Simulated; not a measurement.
# A run on Al$_{3}$GaN$_{4}$ that went wrong

Intended: Al$_{3}$GaN$_{4}$, PBE, plane waves and PAW. The input:

```yaml
crystal:
  lattice:
    - [5.0376935905, 0.0, 0.0]
    - [0.0, 3.12543778, 0.0]
    - [-0.0033559659, 0.0, 5.4111720837]
  atoms:
    - { symbol: Al, position: [0.50009873, 0.5, 0.16728039] }
    - { symbol: Al, position: [0.00076357, 0.5, 0.83496431] }
    - { symbol: Al, position: [0.00088655, 0.0, 0.3315828] }
    - { symbol: Ga, position: [0.49971489, 0.0, 0.66616374] }
    - { symbol: "N", position: [0.11013543, 0.0, 0.66629554] }
    - { symbol: "N", position: [0.12258652, 0.5, 0.16717386] }
    - { symbol: "N", position: [0.62590355, 0.5, 0.84127752] }
    - { symbol: "N", position: [0.62350976, 0.0, 0.32526284] }
basis:
  ecutwfc: 420
kpoints:
  mp_grid: { grid: [6, 8, 4] }
hamiltonian:
  xc: pbe
scf:
  occupations: { method: gaussian, width: 0.02 }
  max_iter: 12
  convergence: { dr2_threshold: "1e-19 eV" }
output:
  forces: true
  stress: true
  eigenvalues: true
```

Command:

```bash
dft run input.yaml --threads 2 --pin off --max-ram 5120MiB --backend cpu --events-out ev --progress --plain --runs-dir out
```

From the log (HF is the Harris–Foulkes energy, dr2 the density residual in eV):

```text
Pseudopotential: Al, paw, valence charge 3, recommended cutoff 420 eV (normal)
Pseudopotential: Ga, paw, valence charge 13, recommended cutoff 420 eV (normal)
Pseudopotential: N, paw, valence charge 5, recommended cutoff 420 eV (normal)
Crystal: 8 atoms, lattice volume = 85.199 Å³
Basis set: ecut = 420 eV, 1681 PW (Γ), exchange–correlation on 72×48×80 points (8 copies of the dense FFT grid, shifted against one another)
Bands: 29, of which v1, the nominal top of the filled ones, is band 21 counted from 1 (20 counted from 0)
Symmetry: 2 space group operations
Space group: Pm (ITA 6), of the structure as read, at distance tolerance 4.4e-5 Å
k-points: 70 of 192 (time reversal used)
Initial density: superposition of atomic densities, corrected by the library's trained network
SCF iter   1: HF=-6940.606949 eV  Δρ=1.40e-3  dr2=3.21e-3
SCF iter   2: HF=-6940.606860 eV  Δρ=7.77e-4  dr2=7.80e-4
SCF iter   3: HF=-6940.606815 eV  Δρ=2.96e-4  dr2=1.74e-4
automatic band count: iteration 3 solves 28 bands in place of 29: the levels show a gap, and the empty bands left out lie too high to hold charge; the band table lists the bands solved (type scf.n_extra_bands for more)
SCF iter   4: HF=-6940.606776 eV  Δρ=8.78e-5  dr2=8.78e-6
   ...
SCF iter  10: HF=-6940.606401 eV  Δρ=2.29e-7  dr2=4.14e-11
SCF iter  11: HF=-6940.606401 eV  Δρ=1.11e-7  dr2=9.44e-12
SCF iter  12: HF=-6940.606401 eV  Δρ=2.20e-8  dr2=3.48e-13
automatic band count: iteration 12 solves 29 bands in place of 28: the SCF can't look for a level among the bands left out, or has no iteration left to take one in, so it keeps every band
Error: did not converge after 12 iterations: dr2 = 3.48e-13 (threshold 1.00e-19), under the density mixer `msr1`, which `scf.mixing.algorithm: auto` chose by the deck's other keys (type `scf.mixing.algorithm: msr1` to keep it); raise `scf.max_iter`, which need not help a stalled SCF …
```

Question: Name the fault and the cure.

Answer: The fault is an SCF threshold too tight for the iterations allowed. The residual can't fall so far within the iterations allowed. The cure is the default threshold.

Fix:

```diff
 scf:
-  max_iter: 12
-  convergence: { dr2_threshold: "1e-19 eV" }
```

The mended run converges, with a gap on the mesh of 3.58 eV, a largest force of 0.029 eV/Å.

The mended run took 14 s on 2 threads of Intel(R) Xeon(R) Processor @ 2.70GHz (shared host), peak memory 0.45 GiB.